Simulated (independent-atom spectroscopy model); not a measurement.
Line intensities are computed for a thin foil, without absorption or detector efficiency. Only a fixed set of main lines is modelled (Kα, Kβ; from Sc Lℓ, Lη, Lα, Lβ1-4,6,15, Lγ1-3; from Gd Mα and Mβ, which are rough), and Siegbahn partners within 80 eV are merged at their weighted mean. Lines under 0.5 % are left out. Conditions: 300 keV beam, spectrum up to 10 keV.

Task: Every element of the compound shows at least one peak. Which elements are present, and in what ratio?

```csv
energy (keV),relative intensity
0.395,8.7
0.401,3.1
0.452,21.2
0.458,7.8
0.529,2.9
2.503,1.9
2.660,0.56
2.838,50.0
2.990,18.6
3.062,4.3
3.172,4.1
3.329,1.5
3.553,0.75
4.509,100.0
4.932,13.0
```

In this model the signal per atom, relative to the largest, is 0.999 for the peak at 4.509, 1.00 for the peak at 2.838.

Result: Ti₂Pd. Assignments: 0.395 Ti Lℓ, 0.401 Ti Lη, 0.452 Ti Lα1,2, 0.458 Ti Lβ1, 0.529 Ti Lβ3,4, 2.503 Pd Lℓ, 2.660 Pd Lη, 2.838 Pd Lα1,2, 2.990 Pd Lβ1, 3.062 Pd Lβ3,4, 3.172 Pd Lβ2,15, 3.329 Pd Lγ1, 3.553 Pd Lγ2,3, 4.509 Ti Kα1,2, 4.932 Ti Kβ1,3. Intensity over signal per atom gives Ti 100.0/0.999 ≈ 100, Pd 50.0/1.00 ≈ 50, in the ratio 2 : 1.
